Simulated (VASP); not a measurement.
# Mg2Ge (Fm-3m) in VASP: a series of runs

Runs on Mg2Ge. Level: PBEsol. Tasks: single point, relaxation of cell and atoms.

Everything below comes from runs of VASP 6.6.1. Logs are shortened: lines on timing, memory, paths and dates and some standing lists are left out, and cuts for length are marked.

**1. The cell of the first run**

It takes space group Fm-3m (No. 225, cubic). Conventional cell: a = 6.364 Å, b = 6.364 Å, c = 6.364 Å, α = 90.00°, β = 90.00°, γ = 90.00°. Mg (site symmetry -43m) has 4 Ge at 2.76 Å and 6 Mg at 3.18 Å within 3.6 Å. Within 3.6 Å of Ge (site symmetry m-3m) lie 8 Mg at 2.76 Å.

**2. Single point, PBEsol**

INCAR

```
SYSTEM = Mg2Ge
ALGO = Normal ; EDIFF = 1E-6
ENCUT = 600 ; GGA = PS
GGA_COMPAT = .False. ; ISIF = 2
ISMEAR = 0 ; LASPH = .True.
LCHARG = .False. ; LREAL = .False.
LWAVE = .False. ; NBANDS = 16
NELM = 120 ; PREC = Accurate
SIGMA = 0.01
```

KPOINTS

```
k-points
0
Gamma
  12 12 12
  0 0 0
```

POSCAR

```
Mg2Ge
1.0
    0.0000000000      3.1819484353      3.1819484353
    3.1819484353      0.0000000000      3.1819484353
    3.1819484353      3.1819484353      0.0000000000
Mg Ge
2 1
Direct
    0.2500000000      0.2500000000      0.2500000000
    0.7500000000      0.7500000000      0.7500000000
    0.0000000000      0.0000000000      0.0000000000
```

Potentials or basis: VASP PAW PBE potentials, release 64 (Mg, Ge_d).

Command:

```sh
cat potpaw_PBE.64/Mg/POTCAR potpaw_PBE.64/Ge_d/POTCAR > POTCAR
mpirun -np 1 vasp_std > vasp.out
```

OUTCAR:

```text
SYSTEM = Mg2Ge
   EDIFF = 1E-6
   ENCUT = 600
   GGA = PS
   ISIF = 2
   ISMEAR = 0
   LASPH = .True.
   LREAL = .False.
   NELM = 120
   PREC = Accurate

 ion  position               nearest neighbor table
   1  0.250  0.250  0.250-   3 2.76   3 2.76   3 2.76   3 2.76   2 3.18   2 3.18   2 3.18   2 3.18
                             2 3.18   2 3.18
   2  0.750  0.750  0.750-   3 2.76   3 2.76   3 2.76   3 2.76   1 3.18   1 3.18   1 3.18   1 3.18
                             1 3.18   1 3.18
   3  0.000  0.000  0.000-   2 2.76   2 2.76   2 2.76   1 2.76   1 2.76   1 2.76   2 2.76   1 2.76

  LATTYP: Found a face centered cubic cell.
 ALAT       =     6.3638968706

  Lattice vectors:

 A1 = (   0.0000000000,   3.1819484353,   3.1819484353)
 A2 = (   3.1819484353,   0.0000000000,   3.1819484353)
 A3 = (   3.1819484353,   3.1819484353,   0.0000000000)

Analysis of symmetry for initial positions (statically):
=====================================================================
 Subroutine PRICEL returns:
 Original cell was already a primitive cell.

 Routine SETGRP: Setting up the symmetry group for a
 face centered cubic supercell.

 Subroutine GETGRP returns: Found 48 space group operations
 (whereof 48 operations were pure point group operations)
 out of a pool of 48 trial point group operations.

The static configuration has the point symmetry O_h .

Analysis of symmetry for dynamics (positions and initial velocities):
=====================================================================
 Subroutine PRICEL returns:
 Original cell was already a primitive cell.

 Routine SETGRP: Setting up the symmetry group for a
 face centered cubic supercell.

 Subroutine GETGRP returns: Found 48 space group operations
 (whereof 48 operations were pure point group operations)
 out of a pool of 48 trial point group operations.

The dynamic configuration has the point symmetry O_h .

 Subroutine INISYM returns: Found 48 space group operations
 (whereof 48 operations are pure point group operations),
 and found     1 'primitive' translations

----------------------------------------------------------------------------------------

                                     Primitive cell

  volume of cell :      64.4332

  direct lattice vectors                    reciprocal lattice vectors
[... 88 lines left out ...]
   NELM   =    120;   NELMIN=  2; NELMDL= -5     # of ELM steps
   EDIFF  = 0.1E-05   stopping-criterion for ELM
   LREAL  =      F    real-space projection
   EDIFFG = 0.1E-04   stopping-criterion for IOM
   NSW    =      0    number of steps for IOM
   IBRION =     -1    ionic relax: 0-MD 1-quasi-New 2-CG
   NFREE  =      0    steps in history (QN), initial steepest desc. (CG)
   ISIF   =      2    stress and relaxation
   ISYM   =      2    0-nonsym 1-usesym 2-fastsym
   POTIM  = 0.5000    time-step for ionic-motion
   TEBEG  =    0.0;   TEEND  =   0.0 temperature during run
   PSTRESS=    0.0 pullay stress
   NELECT =      18.0000    total number of electrons
   NUPDOWN=      -1.0000    fix difference up-down
   EMIN   =  10.00;   EMAX   =-10.00  energy-range for DOS
   EFERMI =   0.00;   METHOD = LEGACY
   ISMEAR =     0;   SIGMA  =   0.01  broadening in eV -4-tet -1-fermi 0-gaus
   EFERMI_NEDOS =   21; number of points for ismear=-14 and -15
   IALGO  =     38    algorithm
   IMIX   =      4    mixing-type and parameters
     AMIX     =   0.40;   BMIX     =  1.00
     AMIX_MAG =   1.60;   BMIX_MAG =  1.00
  volume/ion in A,a.u.               =      21.48       144.94
  Fermi-wavevector in a.u.,A,eV,Ry     =   1.070194  2.022373 15.582961  1.145315
  Thomas-Fermi vector in A             =   2.205897
   LORBIT       =      0    0 simple, 1 ext, 2 COOP (PROOUT), +10 PAW based schemes
   GGA     = PS    functional components
   LHFCALC =     F    Hartree Fock is set to
   AEXX    =    0.0000 exact exchange contribution
   IVDW    =     0    specifies the selected vdW correction
   LEPSILON=     F    determine dielectric tensor
   LRPA    =     F    only Hartree local field effects (RPA)
 non-spin polarized calculation
 Gauss-broadening in eV      SIGMA  =   0.01
  energy-cutoff  :      600.00
  volume of cell :       64.43
 maximum number of plane-waves:      2180
   NGX = 17   NGY = 17   NGZ = 17

 number of electron      18.0000006 magnetization

 Free energy of the ion-electron system (eV)
  ---------------------------------------------------
  ext. energy  EPLUGINS =         0.00000000
  ---------------------------------------------------
  free energy    TOTEN  =        -9.24649288 eV

  energy without entropy =       -9.24649288  energy(sigma->0) =       -9.24649288

 E-fermi :   3.5326     XC(G=0):  -9.2198

 val. band max:        3.4938833019   @ k =   0.0000   0.0000   0.0000
 cond. band min:       3.5756538027   @ k =   0.5000   0.5000   0.0000
 fundamental gap:      0.0817705008
 Fermi energy:         3.5326403742

 k-point     1 :       0.0000    0.0000    0.0000
  band No.  band energies     occupation
      1     -20.1417      2.00000
      2     -20.1417      2.00000
      3     -20.1417      2.00000
      4     -20.1229      2.00000
      5     -20.1229      2.00000
      6      -6.3002      2.00000
[... 433 lines left out ...]
      3     -20.1403      2.00000
      4     -20.1228      2.00000
      5     -20.1226      2.00000
      6      -4.9306      2.00000
[... 8 lines left out ...]
     15      10.2279      0.00000
     16      11.0795      0.00000

 [... further k-points ...]

------------------------ aborting loop because EDIFF is reached ----------------------------------------

  FORCE on cell =-STRESS in cart. coord.  units (eV):
  Direction    XX          YY          ZZ          XY          YZ          ZX
  --------------------------------------------------------------------------------------
  -------------------------------------------------------------------------------------
  Total       -0.0269270     -0.0269270     -0.0269270      0.0000000     -0.0000000      0.0000000
  in kB       -0.6695582     -0.6695582     -0.6695582      0.0000000     -0.0000000      0.0000000
  external PRESSURE =      -0.6695582 kB  Pullay stress =       0.0000000 kB

 VOLUME and BASIS-vectors are now :
 -----------------------------------------------------------------------------
  energy-cutoff  :      600.00
  volume of cell :       64.43
      direct lattice vectors                 reciprocal lattice vectors
     0.000000000  3.181948435  3.181948435    -0.157136424  0.157136424  0.157136424
     3.181948435  0.000000000  3.181948435     0.157136424 -0.157136424  0.157136424
     3.181948435  3.181948435  0.000000000     0.157136424  0.157136424 -0.157136424

 POSITION                                       TOTAL-FORCE (eV/Angst)
 -----------------------------------------------------------------------------------
      1.59097      1.59097      1.59097        -0.000000     -0.000000     -0.000000
      4.77292      4.77292      4.77292         0.000000      0.000000      0.000000
      0.00000      0.00000      0.00000         0.000000      0.000000      0.000000
 -----------------------------------------------------------------------------------
    total drift:                               -0.000000      0.000000      0.000000

  FREE ENERGIE OF THE ION-ELECTRON SYSTEM (eV)
  ---------------------------------------------------
  free  energy   TOTEN  =        -9.2464928758 eV

  energy  without entropy=       -9.2464928758  energy(sigma->0) =       -9.24649288
```

Wall time 42 s (1 thread of Intel Xeon Platinum 8559C (Emerald Rapids), shared host); peak memory 0.26 GiB.

Results:

* Free energy: -9.2465 eV
* Pressure: -0.1 GPa
* Band gap on the k mesh: 0.08 eV (least direct gap 1.04 eV)

Levels at points of the mesh, in eV from the valence-band top:
```
           k point  band 6  band 7  band 8  band 9  band 10  band 11  band 12  band 13
(0.00, 0.00, 0.00)   -9.79    0.00    0.00    0.00     1.04     2.84     2.84     2.84
(0.50, 0.00, 0.00)   -8.55   -4.89   -0.74   -0.74     1.04     2.76     2.76     4.79
(0.50, 0.50, 0.00)   -8.09   -4.55   -2.02   -2.02     0.08     0.58     7.92     7.92
```

Caveat: semilocal functionals underestimate gaps, and a narrow one can read as zero; the PAW data sets were made with another functional, which shifts forces and pressure a little. A k mesh can miss the band edges.

**3. Relaxation of cell and atoms, PBEsol**

INCAR

```
ALGO = Normal
EDIFF = 1E-7
EDIFFG = -0.001
ENCUT = 600
GGA = PS
GGA_COMPAT = False
IBRION = 2
ISIF = 3
ISMEAR = 0
LASPH = True
LCHARG = False
LREAL = False
LWAVE = False
NELM = 120
NELMIN = 4
NSW = 80
PREC = Accurate
SIGMA = 0.01
```

KPOINTS

```
k-points
0
Gamma
  12 12 12
```

POSCAR is that of step 2.

Potentials or basis: VASP PAW PBE potentials, release 64 (Mg, Ge_d).

Command:

```sh
cat potpaw_PBE.64/Mg/POTCAR potpaw_PBE.64/Ge_d/POTCAR > POTCAR
mpirun -np 1 vasp_std > vasp.out
```

Run time: 66 s. Hardware: 1 thread of Intel Xeon Platinum 8559C (Emerald Rapids), shared host; peak memory 0.26 GiB.

Results (log left out):

* Free energy: -9.2465 eV
* Relaxed volume: 21.45 Å³/atom
* Relaxed cell: a = 4.498 Å, b = 4.498 Å, c = 4.498 Å, α = 60.00°, β = 60.00°, γ = 60.00°
* Space group after relaxing (to 0.1 Å): Fm-3m (No. 225)
* Energy gained by relaxing: 0.0 meV/atom
* Ionic steps: 3
* Pressure after relaxing: 0.0 GPa
* Band gap on the k mesh: 0.08 eV (least direct gap 1.04 eV)

Final structure:
```cif
data_structure
_symmetry_space_group_name_H-M 'P 1'
_symmetry_Int_Tables_number 1
_cell_length_a 4.4982
_cell_length_b 4.4982
_cell_length_c 4.4982
_cell_angle_alpha 60.000
_cell_angle_beta 60.000
_cell_angle_gamma 60.000
_cell_volume 64.36
loop_
_atom_site_label
_atom_site_type_symbol
_atom_site_fract_x
_atom_site_fract_y
_atom_site_fract_z
_atom_site_occupancy
Mg1 Mg 0.25000 0.25000 0.25000 1
Mg2 Mg 0.75000 0.75000 0.75000 1
Ge1 Ge 0.00000 0.00000 0.00000 1
```

Levels at points of the mesh, in eV from the valence-band top:
```csv
k point,band 5,band 6,band 7,band 8,band 9,band 10,band 11,band 12,band 13
"(0.00, 0.00, 0.00)",-23.62,-9.80,0.00,0.00,0.00,1.05,2.85,2.85,2.85
"(0.50, 0.00, 0.00)",-23.62,-8.55,-4.89,-0.74,-0.74,1.05,2.76,2.76,4.79
"(0.50, 0.50, 0.00)",-23.62,-8.09,-4.55,-2.03,-2.03,0.08,0.59,7.92,7.92
```

Caveat: semilocal functionals underestimate gaps, and a narrow one can read as zero; the PAW data sets were made with another functional, which shifts forces and pressure a little. A k mesh can miss the band edges.
